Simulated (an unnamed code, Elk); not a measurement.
## How settings move the results for Sb

```yaml
crystal:
  lattice:
    - [3.16000, 0.00000, 0.00000]
    - [0.00000, 3.16000, 0.00000]
    - [0.00000, 0.00000, 3.16000]
  atoms:
    - { symbol: Sb, position: [0.00000, 0.00000, 0.00000] }
```

The conventional cell has a = 3.160 Å, b = 3.160 Å, c = 3.160 Å, α = 90.00°, β = 90.00°, γ = 90.00°. Sb (atom 1) has 6 Sb at 3.16 Å as nearest neighbours.

The cell is COD entry 9013008, as deposited and not checked against the literature; nothing was relaxed.

No spin–orbit coupling, which matters for the heavy atoms here.

Sphere radii of the base run: Sb 2.60 bohr.

Theory: DFT, PBE, all-electron APW+lo, Dirac cores, scalar-relativistic bands (Elk 11.2.3 with local patches).

Numerical set-up: a Γ-centred 9×9×9 k mesh, Fermi–Dirac smearing of 0.0272 eV, R·Kmax = 8 on the mean sphere radius, lmax = 10, no spin polarisation; the unnamed code's LAPW agrees with Elk's plain run of this crystal in finding no gap (where the two part, Elk's levels and gaps are left out). One setting is then changed at a time.

| lmaxo | free energy less the base's (meV/atom) | Sb 1s below the Fermi level (eV) | charge in the sphere of Sb (e) | loops | basis size at Γ |
| --- | --- | --- | --- | --- | --- |
| 7 (base) | 0.0 | 30280.90 | 48.885 | 16 | 108 |
| 3 | ? | 30280.90 | 48.884 | 16 | 108 |
| 4 | ? | 30280.90 | 48.885 | 16 | 108 |
| 5 | -0.1 | 30280.90 | 48.885 | 16 | 108 |
| 9 | -0.2 | 30280.90 | 48.885 | 16 | 108 |

(1) Fill in "free energy less the base's (meV/atom)" for the row "4".

(2) What belongs in the row "3", column "free energy less the base's (meV/atom)"?

Answers

(1) 4.1.

(2) 23.3.

Wall times: unnamed code, 5.5 s, on one thread of Arm Neoverse N1 or Arm Neoverse V1 (where recorded). Time covers all that its run computed. Some hosts were shared with other jobs. The unnamed code was a development build.
